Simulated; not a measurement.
Calculated with an electronic-structure code: GaMo₄S₈, relaxation

The command:

```bash
dft run input.yaml --threads 2 --pin off --max-ram 2560MiB --backend cpu --events-out ev --progress --plain --runs-dir out
```

input.yaml:

```yaml
crystal:
  lattice:
    - [0.0, 4.831563, 4.831563]
    - [4.831563, 0.0, 4.831563]
    - [4.831563, 4.831563, 0.0]
  atoms:
    - { symbol: Mo, position: [0.3974, 0.3974, 0.3974] }
    - { symbol: Mo, position: [0.8078, 0.3974, 0.3974] }
    - { symbol: Mo, position: [0.3974, 0.3974, 0.8078] }
    - { symbol: Mo, position: [0.3974, 0.8078, 0.3974] }
    - { symbol: S, position: [0.6343, 0.6343, 0.6343] }
    - { symbol: S, position: [0.0971, 0.6343, 0.6343] }
    - { symbol: S, position: [0.6343, 0.6343, 0.0971] }
    - { symbol: S, position: [0.6343, 0.0971, 0.6343] }
    - { symbol: S, position: [0.135, 0.135, 0.135] }
    - { symbol: S, position: [0.595, 0.135, 0.135] }
    - { symbol: S, position: [0.135, 0.135, 0.595] }
    - { symbol: S, position: [0.135, 0.595, 0.135] }
    - { symbol: Ga, position: [0.0, 0.0, 0.0] }
  symmetry: { tolerance: 0.0003 }
kpoints:
  mp_grid: { grid: [6, 6, 6], shift: [0, 0, 0] }
magnetization:
  spin_polarized: false
scf:
  occupations: { method: fermi_dirac }
  lower_state_search: "off"
hamiltonian:
  pseudopotentials: { kind: paw }
  xc: pbe
basis:
  ecutwfc: 420
  fft_grid_basis: typed
relax:
  max_steps: 60
  cell: { p_target: 0.0 }
output:
  forces: true
  stress: true
  eigenvalues: true
  bader: true
  populations: true
  elf: true
  write_potential: true
  volumetric_format: npy
  dos:
    e_range: [-12, 8]
    de: 0.05
    projected: { site_lists: { Ga: [Ga], Mo: [Mo], S: [S] } }
checkpoint:
  read: saved_state
```

Origin of the cell: a database entry, scaled a little.

The smearing width isn't typed, so it takes its default of 0.1 eV.

The saved state is a converged single point of the same cell.

Output (shortened):

```
SCF iter   1: F=—  HF=-30833.814658 eV  Δρ=9.35e-4  dr2=1.20e-3
SCF iter   2: F=—  HF=-30833.816591 eV  Δρ=4.81e-4  dr2=3.16e-4
SCF iter   3: F=—  HF=-30833.817305 eV  Δρ=4.96e-5  dr2=6.79e-6
SCF iter   4: F=—  HF=-30833.817123 eV  Δρ=3.25e-5  dr2=1.27e-6
SCF iter   5: F=-30833.817122 eV  HF=-30833.817121 eV  Δρ=1.15e-5  dr2=9.03e-8
SCF iter   6: F=-30833.817122 eV  HF=-30833.817122 eV  Δρ=1.25e-6  dr2=3.56e-9
relax step   1: F+E_penalty+E_count = -30833.817122 eV  Δ(F+E_penalty+E_count) = +0.000e0 eV  max|allowed force component| = 2.425e-1 eV/Å  Δτ_max = 0.0000 Å  P = +5.731 GPa  Ω = 225.576 Å³ […]
relax step   2: F+E_penalty+E_count = -30833.928092 eV  Δ(F+E_penalty+E_count) = -1.110e-1 eV  max|allowed force component| = 2.914e-1 eV/Å  Δτ_max = 0.0447 Å  P = -1.411 GPa  Ω = 240.551 Å³ […]
relax step   3: F+E_penalty+E_count = -30833.992599 eV  Δ(F+E_penalty+E_count) = -6.451e-2 eV  max|allowed force component| = 5.171e-2 eV/Å  Δτ_max = 0.0216 Å  P = +0.057 GPa  Ω = 236.707 Å³ […]
relax step   4: F+E_penalty+E_count = -30833.994042 eV  Δ(F+E_penalty+E_count) = -1.443e-3 eV  max|allowed force component| = 1.729e-2 eV/Å  Δτ_max = 0.0044 Å  P = +0.085 GPa  Ω = 236.381 Å³ […]
relax step   5: F+E_penalty+E_count = -30833.994134 eV  Δ(F+E_penalty+E_count) = -9.212e-5 eV  max|allowed force component| = 4.113e-3 eV/Å  Δτ_max = 0.0013 Å  P = -0.005 GPa  Ω = 236.390 Å³ […]
relax step   6: F+E_penalty+E_count = -30833.995679 eV  Δ(F+E_penalty+E_count) = -1.545e-3 eV  max|allowed force component| = 4.154e-3 eV/Å  Δτ_max = 0.0000 Å  P = -0.006 GPa  Ω = 236.390 Å³  stress off target by 5.73e-3 GPa […]
SCF 6 converged in 6 iterations: F = -30833.995679 eV  dr2 = 3.77e-11
basis re-selected at this cell: Δ(F+E_penalty+E_count) = -1.545e-3 eV, ΔP = -0.000 GPa vs the last step (what re-selecting the basis moved, of the pressure what is left beyond the Pulay corre […]
SCF converged after 6 iterations
Free energy (F): -30833.995679 eV
Harris-Foulkes:  -30833.995679 eV  (|F-HF|=9.46e-11)
Internal energy: -30833.759203 eV  (E = F + TS)
E sigma→0 (E₀):  -30833.877441 eV
Entropy (-TS):   -0.236476 eV (-18.190 meV/atom)
Fermi energy:    10.492836 eV
--- Per-component energies (eV) ---
  E_band       = -659.798675
  E_kinetic    = 2740.045361
  E_local      = -8976.687334  (includes V_loc(G=0)·N_el)
  E_nonlocal   = 1225.214234
  E_hartree    = 3528.605367
  E_xc         = -1581.105542
  E_vxc        = -1675.512840  (∫ρ·V_xc dr)
  E_paw        = -19598.575970  (= ΣΔE_a)
  E_vpaw       = -1030.069358  (= ΣTr[D̂ρ^β])
  E_aug_tail   = 0.000024  (compensation charges beyond the density's cutoff)
  E_ewald      = -8171.255342
  E_smearing   = -0.236476  (= −TS)
  Σ components = -30833.995679   (vs F -30833.995679, Δ=0.00e0)
--- Forces (eV/Å), atoms counted from 1 ---
  atom   1  Mo     0.004154     0.004154     0.004154
  atom   2  Mo     0.004154    -0.004154    -0.004154
  atom   3  Mo    -0.004154    -0.004154     0.004154
  atom   4  Mo    -0.004154     0.004154    -0.004154
  atom   5  S     -0.001816    -0.001816    -0.001816
  atom   6  S     -0.001816     0.001816     0.001816
  atom   7  S      0.001816     0.001816    -0.001816
  atom   8  S      0.001816    -0.001816     0.001816
  atom   9  S     -0.000122    -0.000122    -0.000122
  atom  10  S     -0.000122     0.000122     0.000122
  atom  11  S      0.000122     0.000122    -0.000122
  atom  12  S      0.000122    -0.000122     0.000122
  atom  13  Ga    -0.000000    -0.000000    -0.000000
  max |Σ_I F_I| component: 3.18e-17 eV/Å
--- Stress (GPa, compression-positive) ---
       -0.005726      -0.000000      -0.000000
       -0.000000      -0.005726       0.000000
       -0.000000       0.000000      -0.005726
  P = ⅓ Tr σ = -0.0057 GPa (-0.057 kbar)
--- Relaxed structure (5 steps of the walk, 5 accepted, 1 SCFs on fresh bases) ---
  F+E_penalty+E_count = -30833.995679 eV   max|allowed force component| = 4.154e-3 eV/Å   (the final SCF, on the basis selected at the relaxed cell)
  cell:  # Å, volume = 236.3903 Å³
    - [0.0, 4.907571, 4.907571]
    - [4.907571, 0.0, 4.907571]
    - [4.907571, 4.907571, 0.0]
  atoms:
    - { symbol: Mo, position: [0.397824, 0.397824, 0.397824] }
    - { symbol: Mo, position: [0.806528, 0.397824, 0.397824] }
    - { symbol: Mo, position: [0.397824, 0.397824, 0.806528] }
    - { symbol: Mo, position: [0.397824, 0.806528, 0.397824] }
    - { symbol: S, position: [0.633256, 0.633256, 0.633256] }
    - { symbol: S, position: [0.100231, 0.633256, 0.633256] }
    - { symbol: S, position: [0.633256, 0.633256, 0.100231] }
    - { symbol: S, position: [0.633256, 0.100231, 0.633256] }
    - { symbol: S, position: [0.136091, 0.136091, 0.136091] }
    - { symbol: S, position: [0.591728, 0.136091, 0.136091] }
    - { symbol: S, position: [0.136091, 0.136091, 0.591728] }
    - { symbol: S, position: [0.136091, 0.591728, 0.136091] }
    - { symbol: Ga, position: [-1.254e-19, 0.0, 0.0] }
--- Löwdin populations: 13 sites ---
  site symbol       q [e]
     0     Mo     13.6403
     1     Mo     13.6403
     2     Mo     13.6403
     3     Mo     13.6403
     4      S      6.0260
     5      S      6.0260
     6      S      6.0260
     7      S      6.0260
     8      S      6.2105
     9      S      6.2105
    10      S      6.2105
    11      S      6.2105
    12     Ga     12.7441
  spilling = 0.006399 (of n_electrons = 117.000000)
--- Bader charges: 13 sites ---
  site symbol  charge [e]  shift [e]
     0     Mo      1.2007     0.0015
     1     Mo      1.2006     0.0015
     2     Mo      1.2006     0.0015
     3     Mo      1.2006     0.0015
     4      S     -0.6697     0.0012
     5      S     -0.6697     0.0012
     6      S     -0.6697     0.0012
     7      S     -0.6697     0.0012
     8      S     -0.8334     0.0008
     9      S     -0.8334     0.0008
    10      S     -0.8334     0.0008
    11      S     -0.8334     0.0008
    12     Ga      1.2097     0.0043
  estimated error of the sums over rays = 3.9e-4 e
```

The starting structure.

Space group F-43m (No. 216); the run's cell has a = 6.833 Å, b = 6.833 Å, c = 6.833 Å, α = 60.00°, β = 60.00°, γ = 60.00°. Shortest distances: Ga–S 2.26 Å, Mo–S 2.33 Å, Mo–Mo 2.80 Å, S–S 3.14 Å.

After:

Space group F-43m (No. 216); the run's cell has a = 6.940 Å, b = 6.940 Å, c = 6.940 Å, α = 60.00°, β = 60.00°, γ = 60.00°. Shortest distances: Ga–S 2.31 Å, Mo–S 2.35 Å, Mo–Mo 2.84 Å, S–S 3.16 Å.

```yaml
Free_energy_lowered_by: 13.7 meV/atom
Volume_change: 4.79 %
Final_pressure: -0.01 GPa
Relaxation_steps_listed: 6
```

Caveats: no moments, though an odd count or open d shells may carry them; the relaxation held the start's symmetry, so the end may be a saddle point.

Time: 70 s of wall time on 2 CPU thread(s) of a shared host, from a saved density.
